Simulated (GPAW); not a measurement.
Runs of GPAW 26.7.0 on AlRh. The structure is cubic, space group Pm-3m (No. 221). Conventional cell: a = 2.977 Å, b = 2.977 Å, c = 2.977 Å, α = 90.00°, β = 90.00°, γ = 90.00°. Rh (site symmetry m-3m) is surrounded by 8 Al at 2.58 Å. Al (site symmetry m-3m) is surrounded by 8 Rh at 2.58 Å. The cell comes from a database or a generator and needn't be the stable form of this composition.

```tsv
task	level	cell	optimizer	fmax	max steps	convergence	gap on the mesh (eV)	pressure (GPa)	relaxed volume (Å³/atom)
relaxation of cell and atoms	PBEsol+D4	relaxed	BFGS	0.02 eV/Å	60	density=1e-05 forces=0.0001	none	0.0	(a)
relaxation of cell and atoms	PBEsol	relaxed	BFGS	0.02 eV/Å	60	density=1e-05 forces=0.0001	none	0.0	13.24
relaxation of cell and atoms	PBEsol+D3(BJ)	relaxed	BFGS	0.02 eV/Å	60	density=1e-05 forces=0.0001	none	0.1	12.85
relaxation of cell and atoms	PBEsol+D3	relaxed	BFGS	0.02 eV/Å	60	density=1e-05 forces=0.0001	none	0.1	12.91
```

Alike in all rows: potentials or basis PAW data sets generated in the run's folder for this functional, pw; no spin polarisation; k mesh 9 × 9 × 9; cutoff (eV) 600; smearing fermi-dirac 0.05 eV.

Q: Fill in the values left out.

A: (a) 12.99.

Caveats: the real-space grid changes only in steps as the cell moves; pairwise dispersion overbinds metals, which lowers pressure and volume (some runs).

A k mesh can miss the band edges, and the runs leave out spin-orbit coupling on Rh.

A gap of «none» marks a metal or a gap under the smearing width.

Not every run made on this cell is shown here.

Wall times with 2 atoms in the input: PBEsol cell relaxation, 38 s; PBEsol+D3 cell relaxation, 41 s; PBEsol+D3(BJ) cell relaxation, 41 s; PBEsol+D4 cell relaxation, 45 s. They ran on one thread of Arm Neoverse V1. This isn't a like-for-like benchmark. The hosts were shared with other jobs, which can slow a run.
